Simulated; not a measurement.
Below is a relaxed structure of InGaAs₂. The cell was found from a structure generator's guess, not taken from experiment.

The calculation used an electronic-structure code, DFT PBE, scalar-relativistic, plane waves, PAW. Cutoff 420 eV, Γ-centred mesh, Gaussian smearing, no spin polarisation.

```yaml
crystal:
  lattice:
    - [5.63424, 0.00000, 0.00000]
    - [0.00000, 5.63424, 0.00000]
    - [0.00000, 0.00000, 2.80678]
  atoms:
    - { symbol: In, position: [0.50000, 0.50000, 0.50000] }
    - { symbol: Ga, position: [0.00000, 0.00000, 0.50000] }
    - { symbol: As, position: [0.50000, 0.00000, 0.50000] }
    - { symbol: As, position: [0.00000, 0.50000, 0.50000] }
```

The zero of energy is the elements' standard structures at the same level; no fitted shifts are applied.

Task: Find its symmetry and describe it.

Result: P4/mmm (No. 123). Conventional cell: a = 5.634 Å, c = 2.807 Å. In is surrounded by 2 In at 2.81 Å and 4 As at 2.82 Å; Ga is surrounded by 2 Ga at 2.81 Å and 4 As at 2.82 Å; As has 2 As at 2.81 Å, 2 Ga at 2.82 Å and 2 In at 2.82 Å.

Task: What is its formation energy per atom?

Result: +0.10 eV/atom. The separate elements lie lower, so it is unstable against them.

Task: Is it a metal?

Result: Yes, bands cross the Fermi level on the 10×10×14 mesh.

The last run used a 10×10×14 mesh (in the run's order of axes) for its 4-atom cell and Gaussian smearing of 0.10 eV. The reference form of As is held partly by dispersion forces, which this level lacks. A structure relaxed within its symmetry needn't be a true minimum. Another cell of InGaAs2 relaxed alike, in P-4m2 (a Materials Project cell), lies 0.38 eV/atom lower, so this cell isn't the stable form at this level.

Wall times with 4 atoms in the input, where recorded: PBE single point, 8.8 s; PBE cell relaxation (3 runs), 95 s to 24 min each. They ran on one thread of Intel Xeon Platinum 8259CL (Skylake/Cascade Lake). Launch command: `dft run input.yaml --threads 1 --pin off --max-ram 2560MiB --backend cpu --events-out ev --progress --plain --runs-dir out`. This isn't a like-for-like benchmark. The hosts were shared with other jobs. The program was a development build.
